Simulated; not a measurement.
# Hf3Ge under changes of volume

One of the cells (20.337 Å³/atom); the others are scaled copies at fixed shape and fractional positions:

```
CELL_PARAMETERS angstrom
-2.09397 2.09397 4.63807
2.09397 -2.09397 4.63807
2.09397 2.09397 -4.63807
ATOMIC_POSITIONS crystal
Hf 0.50000 0.50000 0.00000
Hf 0.25000 0.75000 0.50000
Hf 0.75000 0.25000 0.50000
Ge 0.00000 0.00000 0.00000
```

The cell comes from a database or a generator and needn't be the stable form of this composition.

- Program: an electronic-structure code
- Functional: LDA
- Potentials or basis: all-electron LAPW, scalar-relativistic
- Cutoff: 227 eV (chosen from the basis error)
- Basis error allowed: 0.002 eV/atom
- k mesh: 9 × 9 × 9
- Occupations: fermi-dirac, width 0.05 eV
- Spin: no spin polarisation

```tsv
volume (Å³/atom)	energy over the lowest point (meV/atom)	pressure (GPa)
19.116	0.00	-1.5
19.523	7.03	-4.0
19.930	20.13	-6.3
20.337	38.68	-8.3
20.743	?	?
21.150	89.94	-11.8
21.557	121.75	-13.3
```

Q: What does the run at 20.743 Å³/atom give?

A: Energy over the lowest point 62.08 meV/atom; pressure -10.1 GPa.

Worked out: A Birch-Murnaghan fit of order 3 (a polynomial in V^(-2/3)) to the other rows has its minimum at 18.90 Å³/atom, just outside them, with B0 = V·E''(V) = 131 GPa and B' = 4.0 at fixed shape and positions, which overstates the stiffness. It gives 62.08 meV/atom at 20.743 Å³/atom, against the run's 62.08, and -dE/dV = -10.1 GPa, against -10.1.

Energies are extrapolated to zero smearing.

Time and hardware: 7 timed runs behind this (LDA single point; inputs of 4 atoms) took 67 to 77 s of wall time each (median 75 s), on 2 threads of Arm Neoverse V1. Launch command: `dft run input.yaml --threads 2 --pin off --max-ram 8192MiB --backend cpu --events-out ev --progress --plain --runs-dir out`. The hosts were shared, and the program was a development build.
